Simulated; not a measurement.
# EuMg2Bi2

The computed numbers are results of r²SCAN, scalar-relativistic (collinear spin) in a plane-wave PAW code at 500 eV, Γ-centred 8×8×4 mesh, 0.05 eV Gaussian smearing; PAW files: the program's generated set soft_2.

```
Eu Mg Bi
1.0
     4.79720    0.00000    0.00000
    -2.39860    4.15449    0.00000
     0.00000    0.00000    7.86082
Eu Mg Bi
1 2 2
Direct
  0.00000 0.00000 0.00000
  0.66667 0.33333 0.62756
  0.33333 0.66667 0.37244
  0.66667 0.33333 0.24956
  0.33333 0.66667 0.75044
```

The chain of runs began from a measured cell (COD), expanded in volume.

Magnetic state: ferromagnetic, site spin moments Eu 6.95 μB.

Path: Γ–M–K–Γ–A–L–H–A | L–M | H–K, with Γ = (0.000, 0.000, 0.000), M = (0.500, 0.000, 0.000), K = (0.333, 0.333, 0.000), A = (0.000, 0.000, 0.500), L = (0.500, 0.000, 0.500), H = (0.333, 0.333, 0.500) in reciprocal vectors of the calculation's cell.

Is it a metal or an insulator, and if it has a gap, where are the band edges on this path?

An insulator with a gap of 0.16 eV on the path, the valence band topping at Γ and the conduction band bottoming at M; the smallest direct gap is 0.28 eV.

Bands as a text map, energy in eV from the Fermi level (dashes), each leg drawn with the same width, + spin up, o spin down, # both:
```
  2.86 |oo##o++  +o###o #oo+oooo + + +#+++   ++# ####o #+    +#o+  ##++++ o
  2.57 | o##+#    #oo++#o++o#  ++o+   o#+++++ o+#  ++###  +++o #o    o  +#+
  2.29 |#+++++ooooo+#+++#o+++##oo#o  o##ooooo o# ++ + o#o oo#+#++oo+++o o++
  2.00 |oo#  o#++++o+  ++#o##ooo+  oo #+#++++#+      +#  o++ o+  #+   #o+  
  1.71 |+++ o++ +++#ooooo## +++++    ++++oooo+  o    o##+ ooo+ o#+  oo +ooo
  1.43 |++oo+      ++++++ ##+++  #####o  #+++ ####ooo#++##+++oo+   o ++ +++
  1.14 |  ##      o      ++     #+   o o  # +#oo +++++  o   #++    ++      
  0.86 |+#++o    o+        +#++#  ooo+++ooo#oo ++       +o##               
  0.57 |o+  +o  o+          +oo###+++   ++   ++          +  oooo           
  0.29 |#    +oo+            #+           +++             ++++++ooo        
  0.00 |++----++------------++++--------------------------------+++--------
 -0.29 |+++++++++++++++++++++++++++++++++++++++++++++++++++++++++++++++++++
 -0.57 |++       ++++++++   ++++++++++++++++++         +++++++         ++++
 -0.86 |oo                  oooo                                           
 -1.14 |++o                ##+#+#oo                                        
 -1.43 | #+#              ##o  # ++###oo                o#                 
 -1.71 |    #o           #o +   ooo###++#####oo        ######oo            
 -2.00 |##o  ####o      # +o#####++  +#oo#+ +#+##o ##o#o+   +######        
 -2.29 | #+###o  +##oo #o#o##    #    ###     ##########      +#   ###o    
 -2.57 |  o   +#########+o++      #     +###oo      o#    #########   +####
 -2.86 |  +#    +#o##++#o+ #       ooo    +++##o    +    o++###oo     #+  +
 -3.14 |   o# o##+#     + #        +++o       +##oo##  o#+     ++##oo#     
 -3.43 |   + #+    #    oo#           +o        ####   +           ##      
 -3.71 |    o       #  #+#             +              #             +#o    
 -4.00 |    +o       ## #          #### #              ###            +####
 -4.29 |    ##############        #    ##o          o##       o####   o####
 -4.57 |   # +o   o##     #o    o#       #############    ####+    ###+    
 -4.86 |###   +###+        +####+         #####           #########        
        Γ      M      K      Γ      A      L      H      AL       MH      K
```

Formal charges Eu²⁺, Mg²⁺, Bi³⁻ leave Eu²⁺ with an open 4f⁷ shell. A part-filled shell gives a gap only if something splits it: here on each such atom exchange fills one spin channel and leaves the other empty, so the half-filled shell acts almost as a closed one, and the gap is 0.16 eV.

Semilocal functionals without a U place occupied f levels too high and empty ones too low, so gaps that touch them come out too small. Spin–orbit coupling, which matters for such heavy elements, is left out. The run wasn't fully tested for a lower electronic state. Site moments are of spin, integrated over atomic spheres. Spin–orbit coupling shifts the heavy anion's p levels by more than this gap and may close it. No antiparallel order was tried.

Timing: the run behind this (5 atoms in its input, 3 SCF iterations) took 78 s (wall time) on 4 threads of Arm Neoverse V2, with a peak memory of 1.8 GiB. The command was `dft run input.yaml --threads 4 --pin off --max-ram 7168MiB --backend cpu --events-out ev --progress --plain --runs-dir out`. The host was shared, so the time is rough. The program was a development build.
